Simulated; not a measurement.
## Strain response of ZrGeSe

The calculation used DFT PBEsol, scalar-relativistic, plane waves, PAW. (420 eV cutoff, 10×10×4 k-mesh, Gaussian smearing of 0.10 eV, no spin polarisation)

Reference structure (relaxed):

```xyz
6
Lattice="3.6806 0.0000 0.0000 0.0000 3.6806 0.0000 0.0000 0.0000 8.2683" Properties=species:S:1:pos:R:3 pbc="T T T"
Zr    0.0000    1.8403    2.1754
Zr    1.8403    0.0000    6.0929
Ge    0.0000    0.0000    0.0000
Ge    1.8403    1.8403    0.0000
Se    0.0000    1.8403    5.1259
Se    1.8403    0.0000    3.1424
```

Deformation: biaxial strain in the a-b plane, with the length and tilt of c and the atoms relaxed, all within the symmetry that the strain leaves. Energies are extrapolated to zero smearing.

```tsv
strain (%)	ΔE (meV/atom)	a (Å)	b (Å)	c (Å)
-4.5	54.1	3.515	3.515	8.777
-3.0	23.7	3.570	3.570	8.536
-1.5	5.8	3.625	3.625	8.387
+0.0	0.0	3.681	3.681	8.268
+1.5	6.0	3.736	3.736	8.180
+3.0	23.2	3.791	3.791	8.107
+4.5	50.5	3.846	3.846	8.041
```

Problem. What stiffness (1/V) d²E/dε² at zero strain does a cubic fit over all points give?

Solution. A cubic fit gives (1/V) d²E/dε² = 443 GPa at zero strain (twice the biaxial modulus).

Problem. How does the free axis c answer a small strain?

Solution. Between the innermost points its strain is -0.83 times the applied one.

Wall time of the runs with 6 atoms in the input, where recorded: PBEsol single point, 23 s; PBEsol cell relaxation (6 runs), 2.1 to 2.9 min each. They ran on one thread of Arm Neoverse V1. Each time covers all that its run computed. The hosts were shared, so the times are rough. The program was a development build.
